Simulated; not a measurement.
ZrSeS, space group P3m1, a G0W0 quasiparticle calculation

With the program's Python interface.

Interactive session:
```pycon
>>> import dft
>>> from ase import Atoms
>>> KMESH = (6, 6, 2)
>>> FUNCTIONAL = "pbesol"
>>> FILLING = "fixed"
>>> atoms = Atoms(
...     ["Zr", "Se", "S"],
...     scaled_positions=[
...         (2 / 3, 1 / 3, 0.01250955),
...         (1 / 3, 2 / 3, 0.75337843),
...         (0.0, 0.0, 0.23411203),
...     ],
...     cell=[
...         (3.75002383, 0.0, 0.0),
...         (-1.87501192, 3.2476159, 0.0),
...         (0.0, 0.0, 6.23482089),
...     ],
...     pbc=True,
... )
>>> xtal = dft.Crystal.from_ase(atoms)
>>> [site.symbol for site in xtal.resolved().sites]
['Zr', 'Se', 'S']
>>> calculation = (
...     xtal.calculation()
...     .kpoints(mesh=KMESH)
...     .functional(FUNCTIONAL)
...     .occupations(FILLING)
...     .gw(empty_bands=100, screening_cutoff=150, quasiparticle_bands=("v1", "c1"))
... )
>>> events = []
>>> result = calculation.session().plan().execute(on_event=events.append, runs_dir="gw_run")
DeckWarning: basis.ecutwfc = 420 eV, auto-derived from the records' recommended cutoffs: set by Zr (normal level)
>>> gw = next(e["data"] for e in events if e["event"] == "gw_qp")
>>> top = gw["frontier_bands"]["highest_filled_band"]
>>> for qp in gw["qp"]:
...     if qp["ik"] == 0:
...         print("band", qp["band"], "shift", round(qp["e_qp_ev"] - qp["eps_ks_ev"], 3), "eV, Z =", round(qp["z"], 3))
...
band 17 shift -0.183 eV, Z = 0.776
band 18 shift 0.791 eV, Z = 0.778
>>> for key, label in (("eps_ks_ev", "Kohn-Sham"), ("e_qp_ev", "G0W0")):
...     filled = max(qp[key] for qp in gw["qp"] if qp["band"] <= top)
...     empty = min(qp[key] for qp in gw["qp"] if qp["band"] > top)
...     print(f"{label} gap on the mesh: {empty - filled:.3f} eV")
...
Kohn-Sham gap on the mesh: 0.612 eV
G0W0 gap on the mesh: 1.410 eV
>>> print("static dielectric eigenvalues (RPA, this mesh):", [round(e, 3) for e in gw["screening"][0]["eps_tensor_eigenvalues"]])
static dielectric eigenvalues (RPA, this mesh): [5.418, 17.58, 17.58]
```

Notes:
- The run is spin-unpolarised.
- This cell is a computed structure, which may not be the phase found in nature.
- Warnings are shown shortened and without file and line.
- Mesh, empty bands and screening cutoff are small, so the quasiparticle gap isn't converged, and it is read on the mesh points alone. Spin-orbit coupling is left out, which matters for heavy elements.
- Wall time of the script: 3.2 min on 1 thread of Arm Neoverse V2, with other jobs on the host, peak memory 0.72 GiB.
